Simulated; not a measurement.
Runs of the program on PbS (Galena). The structure is cubic, space group Fm-3m (No. 225). The conventional cell has a = 5.931 Å, b = 5.931 Å, c = 5.931 Å, α = 90.00°, β = 90.00°, γ = 90.00°. Around Pb (site symmetry m-3m) lie 6 S at 2.97 Å. S (site symmetry m-3m) has 6 Pb at 2.97 Å as nearest neighbours.

```csv
task,level,potentials or basis,spin,cell,k mesh,cutoff (eV),smearing,other keys,gap on the mesh (eV),pressure (GPa),relaxed volume (Å³/atom)
relaxation of cell and atoms,RPBE+D3(BJ),built-in PAW,off,relaxed,8 × 8 × 8,420,fermi-dirac 0.05 eV,-,-,0.0,21.74
atomic charges,BPBE+D3(BJ),PseudoDojo standard (PBE files),"collinear, random start",as given,8 × 8 × 8,850,gaussian 0.025 eV,magnetization = spin_polarized True,0.37,-2.9,-
electric field gradients,HSE06,built-in PAW,off,as given,5 × 5 × 5,420,fermi-dirac 0.1 eV,-,-,(a),-
relaxation of cell and atoms,revPBE+D4,built-in PAW,off,relaxed,8 × 8 × 8,420,fermi-dirac 0.05 eV,-,(b),0.0,26.19
```

Task: Estimate the missing entries.

Result: (a) 1.0; (b) 0.44.

Caveats: the PAW data sets come from PBE, with cores solved anew for the run's functional, which leaves a small shift of forces and pressure (some runs); the plane-wave basis is chosen anew once the cell has moved, so the energies of steps on either side of that aren't comparable (some runs); spin-orbit coupling is left out, which as a rule narrows the gap of such compounds by several tenths of an eV (some runs); the volume moved by over 15 % (some runs); the volume moved by -17 % from the deposited cell, more than functionals usually miss (some runs); the potentials were made for another functional, which shifts forces and pressure (some runs); the dispersion damping was fitted for another functional or another form of the correction (some runs).

A k mesh can miss the band edges, and the runs leave out spin-orbit coupling on Pb.

Runs at the PBE level aren't shown here.

Cost: 4 timed runs behind this (inputs of 2 atoms) took 3.3 to 30 s of wall time each, on 1 to 2 threads of Arm Neoverse V1 or Arm Neoverse V2. Of these: revPBE+D4 cell relaxation, 3.3 s on 2 threads; RPBE+D3(BJ) cell relaxation, 4.1 s on 2 threads. Launch command of the longest: `dft run input.yaml --threads 1 --pin off --max-ram 2560MiB --backend cpu --events-out ev --progress --plain --runs-dir out`. The times give a sense of scale, and aren't a controlled comparison. The hosts were shared, so the times are rough. The program was a development build.
